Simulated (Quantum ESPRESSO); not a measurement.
# TiPd (Pm-3m) in Quantum ESPRESSO: convergence with wavefunction cutoff

Aim: find how far wavefunction cutoff must go before the results for TiPd settle, at PBEsol. This setting moves, with any that are tied to it; all else stays.

Program: Quantum ESPRESSO 7.5. These are calculated values, not measurements. Logs are shortened: lines on timing, memory, paths and dates and some standing lists are left out, and cuts for length are marked.

## 1. Starting point

Symmetry: Pm-3m, No. 221, cubic system. The conventional cell has a = 3.180 Å, b = 3.180 Å, c = 3.180 Å, α = 90.00°, β = 90.00°, γ = 90.00°. Around Pd (site symmetry m-3m) lie 8 Ti at 2.75 Å. Around Ti (site symmetry m-3m) lie 8 Pd at 2.75 Å.

## 2. With wavefunction cutoff 18 Ry

The input, pw.in:

```
&CONTROL
  calculation = 'scf'
  prefix = 'pwscf'
  outdir = './tmp'
  pseudo_dir = './pseudo'
  tprnfor = .true.
  tstress = .true.
  disk_io = 'nowf'
/
&SYSTEM
  ibrav = 0
  nat = 2
  ntyp = 2
  ecutwfc = 18
  ecutrho = 360
  nbnd = 21
  occupations = 'smearing'
  smearing = 'gaussian'
  degauss = 0.00367493
/
&ELECTRONS
  conv_thr = 4d-10
  electron_maxstep = 120
  mixing_beta = 0.5
/
ATOMIC_SPECIES
Pd   106.4200 pd_pbesol_v1.4.uspp.F.UPF
Ti    47.8670 ti_pbesol_v1.4.uspp.F.UPF
CELL_PARAMETERS angstrom
   3.1800000000    0.0000000000    0.0000000000
   0.0000000000    3.1800000000    0.0000000000
   0.0000000000    0.0000000000    3.1800000000
ATOMIC_POSITIONS crystal
Pd     0.0000000000    0.0000000000    0.0000000000
Ti     0.5000000000    0.5000000000    0.5000000000
K_POINTS automatic
8 8 8 0 0 0
```

Potentials or basis: GBRV 1.5 PBEsol.

Started as:

```console
$ OMP_NUM_THREADS=1 pw.x -in pw.in > pw.out
```

pw.out:

```text
This program is part of the open-source Quantum ESPRESSO suite
     for quantum simulation of materials; please cite
[... 9 lines left out ...]
     --------------------
     sticks:   dense  smooth     PW     G-vecs:    dense   smooth      PW
     Sum        1041     213     69                25173     2205     485

     Using Slab Decomposition

     bravais-lattice index     =            0
     lattice parameter (alat)  =       6.0093  a.u.
     unit-cell volume          =     217.0091 (a.u.)^3
     number of atoms/cell      =            2
     number of atomic types    =            2
     number of electrons       =        28.00
     number of Kohn-Sham states=           21
     kinetic-energy cutoff     =      18.0000  Ry
     charge density cutoff     =     360.0000  Ry
     scf convergence threshold =      4.0E-10
     mixing beta               =       0.5000
     number of iterations used =            8  plain     mixing
     Exchange-correlation= SLA  PW   PSX  PSC
                           (   1   4  10   8   0   0   0)

     celldm(1)=   6.009329  celldm(2)=   0.000000  celldm(3)=   0.000000
     celldm(4)=   0.000000  celldm(5)=   0.000000  celldm(6)=   0.000000

     crystal axes: (cart. coord. in units of alat)
               a(1) = (   1.000000   0.000000   0.000000 )
               a(2) = (   0.000000   1.000000   0.000000 )
               a(3) = (   0.000000   0.000000   1.000000 )

     reciprocal axes: (cart. coord. in units 2 pi/alat)
               b(1) = (  1.000000  0.000000  0.000000 )
               b(2) = (  0.000000  1.000000  0.000000 )
               b(3) = (  0.000000  0.000000  1.000000 )

     PseudoPot. # 1 for Pd read from file:
     pd_pbesol_v1.4.uspp.F.UPF
     Pseudo is Ultrasoft + core correction, Zval = 16.0
     Generated by new atomic code, or converted to UPF format
     Using radial grid of  887 points,  6 beta functions with:
                l(1) =   0
                l(2) =   0
                l(3) =   1
[... 38 lines left out ...]
        k(    5) = (   0.0000000   0.0000000  -0.5000000), wk =   0.0117188
        k(    6) = (   0.0000000   0.1250000   0.1250000), wk =   0.0468750
[... 27 lines left out ...]
        k(   34) = (   0.3750000  -0.5000000  -0.5000000), wk =   0.0234375
        k(   35) = (  -0.5000000  -0.5000000  -0.5000000), wk =   0.0039062

     Dense  grid:    25173 G-vectors     FFT dimensions: (  40,  40,  40)

     Smooth grid:     2205 G-vectors     FFT dimensions: (  18,  18,  18)

     Check: negative core charge=   -0.000008

     Initial potential from superposition of free atoms

     starting charge      26.5000, renormalised to      28.0000

     negative rho (up, down):  7.607E-02 0.000E+00
     Starting wfcs are   22 randomized atomic wfcs

     Self-consistent Calculation

     iteration #  1     ecut=    18.00 Ry     beta= 0.50
     Davidson diagonalization with overlap
     ethr =  1.00E-02,  avg # of iterations =  2.7

     negative rho (up, down):  8.214E-02 0.000E+00
[... 130 lines left out ...]
     iteration # 16     ecut=    18.00 Ry     beta= 0.50
     Davidson diagonalization with overlap
     ethr =  1.25E-09,  avg # of iterations =  1.3

     negative rho (up, down):  1.035E-01 0.000E+00

     End of self-consistent calculation

          k = 0.0000 0.0000 0.0000 (   257 PWs)   bands (ev):

   -41.7524 -35.5945 -35.5945 -35.5945 -17.6538 -17.6538 -17.6538   9.0189
    12.1596  12.1596  13.6204  13.6204  13.6204  17.2774  17.2774  19.6480
    19.6480  19.6480  24.6655  24.6655  24.6655
[... 195 lines left out ...]
   -41.7173 -36.4930 -36.4930 -36.4728 -17.9271 -17.9271 -17.9012  11.8545
    12.0204  12.0204  13.4265  14.0820  15.1085  15.1085  15.1656  18.4382
    18.7490  22.9161  23.0298  23.0298  24.3014

          k =-0.5000-0.5000-0.5000 (   280 PWs)   bands (ev):

   -41.7148 -36.2054 -36.2054 -36.2054 -17.8746 -17.8746 -17.8746  12.2651
    12.2651  12.2651  14.3797  14.3797  15.0715  15.0715  15.0715  18.9173
    18.9173  22.7588  24.6153  24.6153  24.6153

     the Fermi energy is    16.5947 ev

!    total energy              =    -315.64086447 Ry
     estimated scf accuracy    <          2.4E-10 Ry
     smearing contrib. (-TS)   =      -0.00007905 Ry
     internal energy E=F+TS    =    -315.64078542 Ry

     The total energy is F=E-TS. E is the sum of the following terms:
     one-electron contribution =     -86.30681770 Ry
     hartree contribution      =      59.07306325 Ry
     xc contribution           =     -48.30328794 Ry
     ewald contribution        =    -240.10374302 Ry

     convergence has been achieved in  16 iterations

     negative rho (up, down):  1.035E-01 0.000E+00

     Forces acting on atoms (cartesian axes, Ry/au):

     atom    1 type  1   force =     0.00000000    0.00000000    0.00000000
     atom    2 type  2   force =     0.00000000    0.00000000    0.00000000

     Total force =     0.000000     Total SCF correction =     0.000000

     Computing stress (Cartesian axis) and pressure

     negative rho (up, down):  1.035E-01 0.000E+00
          total   stress  (Ry/bohr**3)                   (kbar)     P=    -5619.09
  -0.03819781   0.00000000   0.00000000        -5619.09        0.00        0.00
   0.00000000  -0.03819781   0.00000000            0.00    -5619.09        0.00
   0.00000000   0.00000000  -0.03819781            0.00        0.00    -5619.09

=------------------------------------------------------------------------------=
   JOB DONE.
=------------------------------------------------------------------------------=
```

Run time: 13 s. Hardware: 1 thread of Arm Neoverse V1, shared host; peak memory 0.12 GiB.

Results:

```yaml
Free_energy: -4294.5127 eV
Pressure: -561.9 GPa
Band_gap_on_the_k_mesh: none (metal or under the smearing width)
```

## 3. With wavefunction cutoff 22 Ry

Changes to pw.in since step 2:

```diff
@@ -13,3 +13,3 @@
   ntyp = 2
-  ecutwfc = 18
+  ecutwfc = 22
   ecutrho = 360
```

Potentials or basis: GBRV 1.5 PBEsol.

Started as:

```console
$ OMP_NUM_THREADS=1 pw.x -in pw.in > pw.out
```

Wall time 18 s (1 thread of Arm Neoverse V1, shared host); peak memory 0.12 GiB.

Results:

| Item | Value |
| --- | --- |
| Free energy | -4315.9569 eV |
| Pressure | -221.1 GPa |
| Band gap on the k mesh | none (metal or under the smearing width) |

## 4. With wavefunction cutoff 27 Ry

Changes to pw.in since step 3:

```diff
@@ -13,3 +13,3 @@
   ntyp = 2
-  ecutwfc = 22
+  ecutwfc = 27
   ecutrho = 360
```

Started as:

```console
$ OMP_NUM_THREADS=1 pw.x -in pw.in > pw.out
```

Wall time 15 s (1 thread of Arm Neoverse V1, shared host); peak memory 0.12 GiB.

What came out:

| Quantity | Value |
| --- | --- |
| Free energy | -4323.2680 eV |
| Pressure | -56.4 GPa |
| Band gap on the k mesh | none (metal or under the smearing width) |

## 5. With wavefunction cutoff 31 Ry

Changes to pw.in since step 4:

```diff
@@ -13,3 +13,3 @@
   ntyp = 2
-  ecutwfc = 27
+  ecutwfc = 31
   ecutrho = 360
```

Started as:

```console
$ OMP_NUM_THREADS=1 pw.x -in pw.in > pw.out
```

It took 24 s on 1 thread of Arm Neoverse V1, shared host; peak memory 0.12 GiB.

What came out:

```yaml
Free_energy: -4324.4053 eV
Pressure: -18.2 GPa
Band_gap_on_the_k_mesh: none (metal or under the smearing width)
```

## 6. With wavefunction cutoff 36 Ry

Changes to pw.in since step 5:

```diff
@@ -13,3 +13,3 @@
   ntyp = 2
-  ecutwfc = 31
+  ecutwfc = 36
   ecutrho = 360
```

Potentials or basis: GBRV 1.5 PBEsol.

Started as:

```console
$ OMP_NUM_THREADS=1 pw.x -in pw.in > pw.out
```

Wall time 22 s (1 thread of Arm Neoverse V1, shared host); peak memory 0.12 GiB.

Results (log left out):

| Property | Result |
| --- | --- |
| Free energy | -4324.6105 eV |
| Pressure | -7.6 GPa |
| Band gap on the k mesh | none (metal or under the smearing width) |

## 7. With wavefunction cutoff 40 Ry

Changes to pw.in since step 6:

```diff
@@ -13,3 +13,3 @@
   ntyp = 2
-  ecutwfc = 36
+  ecutwfc = 40
   ecutrho = 360
```

Started as:

```console
$ OMP_NUM_THREADS=1 pw.x -in pw.in > pw.out
```

Wall time 26 s (1 thread of Arm Neoverse V1, shared host); peak memory 0.12 GiB.

Results (log left out):

| Item | Value |
| --- | --- |
| Free energy | -4324.6179 eV |
| Pressure | -6.8 GPa |
| Band gap on the k mesh | none (metal or under the smearing width) |

## 8. With wavefunction cutoff 45 Ry

Changes to pw.in since step 7:

```diff
@@ -13,3 +13,3 @@
   ntyp = 2
-  ecutwfc = 40
+  ecutwfc = 45
   ecutrho = 360
```

Started as:

```console
$ OMP_NUM_THREADS=1 pw.x -in pw.in > pw.out
```

Wall time 25 s (1 thread of Arm Neoverse V1, shared host); peak memory 0.13 GiB.

Results (log left out):

- Free energy: -4324.6219 eV
- Pressure: -7.0 GPa
- Band gap on the k mesh: none (metal or under the smearing width)

## 9. With wavefunction cutoff 54 Ry

Changes to pw.in since step 8:

```diff
@@ -13,4 +13,4 @@
   ntyp = 2
-  ecutwfc = 45
-  ecutrho = 360
+  ecutwfc = 54
+  ecutrho = 432
   nbnd = 21
```

Potentials or basis: GBRV 1.5 PBEsol.

Started as:

```console
$ OMP_NUM_THREADS=1 pw.x -in pw.in > pw.out
```

Wall time 41 s (1 thread of Arm Neoverse V1, shared host); peak memory 0.16 GiB.

Results (log left out):

- Free energy: -4324.6285 eV
- Pressure: -6.8 GPa
- Band gap on the k mesh: none (metal or under the smearing width)

## 10. With wavefunction cutoff 68 Ry

Changes to pw.in since step 9:

```diff
@@ -13,4 +13,4 @@
   ntyp = 2
-  ecutwfc = 54
-  ecutrho = 432
+  ecutwfc = 68
+  ecutrho = 544
   nbnd = 21
```

Started as:

```console
$ OMP_NUM_THREADS=1 pw.x -in pw.in > pw.out
```

It took 42 s on 1 thread of Arm Neoverse V1, shared host; peak memory 0.21 GiB.

It converged, with:

```
Free energy            : -4324.6336 eV
Pressure               : -6.9 GPa
Band gap on the k mesh : none (metal or under the smearing width)
```

## 11. The series at a glance

```
wavefunction cutoff  energy less the tightest run, at zero smearing (meV/atom)  pressure (GPa)  SCF cycles  CPU time (s)  peak memory (GiB)
              18 Ry                                                   15059.29         -561.91          16            13               0.12
              22 Ry                                                    4338.71         -221.06          21            18               0.12
              27 Ry                                                     682.65          -56.42          18            15               0.12
              31 Ry                                                     114.15          -18.24          21            24               0.12
              36 Ry                                                      11.54           -7.60          18            22               0.12
              40 Ry                                                       7.84           -6.80          21            26               0.12
              45 Ry                                                       5.86           -6.97          19            25               0.13
              54 Ry                                                       2.53           -6.81          21            41               0.16
              68 Ry                                                       0.00           -6.94          19            42               0.21
```

Not settled before the last step: the energy (to 1 meV/atom), the pressure (to 0.1 GPa). The tightest run that finished is the yardstick and may itself not be fully converged.
